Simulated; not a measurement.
**Zone-centre phonons of LiPb at 5 GPa: input and output**

Computed with DFT PBEsol, scalar-relativistic, plane waves, PAW.

Launched with:
```bash
dft run input.yaml --threads 1 --pin off --max-ram 3072MiB --backend cpu --events-out ev --progress --plain --runs-dir out
```

Input (bare energies are in eV):
```yaml
crystal:
  lattice:
    - [2.3974730276, 1.3841816979, 1.957541892]
    - [-2.3974730276, 1.3841816979, 1.957541892]
    - [0.0, -2.7683633958, 1.957541892]
  atoms:
    - { symbol: Li, position: [0.5, 0.5, 0.5] }
    - { symbol: Pb, position: [0.0, 0.0, 0.0] }
basis:
  ecutwfc: 420
kpoints:
  mp_grid: { grid: [12, 12, 12] }
hamiltonian:
  xc: pbesol
scf:
  occupations: { method: fermi_dirac, width: 0.15 }
output:
  eigenvalues: true
phonons:
  method: dfpt
  eigenvectors: true
```

The end of the output:
```
--- Phonons (Γ-DFPT): 4 representative perturbations + reference, on 476 of 1728 k-points (Σ response iterations 14) ---
  k mesh reduced under 2 symmetry operations, with k and −k counted as one. Each operation leaves every solved perturbation unchanged. A smaller set is not used because it would not reduce the number of displacements ...
  ASR residual: 4.530e-5 → 0.000e0 eV/Å²; symmetrization residual: 9.830e-7 eV/Å²
  ASR residual per site (eV/Å²): 2.96e-6 4.53e-5
  Γ frequencies (cm⁻¹): 0.00 0.00 0.00 293.64 293.65 293.65
  non-analytic LO–TO correction: not included (Born effective charges unavailable; polar crystals: no LO–TO splitting at Γ)
```

The run took 95 s on 1 thread of Arm Neoverse V1 (shared host), peak memory 0.94 GiB.

In a metal, frequencies and elastic constants depend on the k mesh and the smearing, soft modes and shear constants most. Spin–orbit coupling is left out, which can shift energies with elements as heavy as these. Other phases may be more stable at this pressure.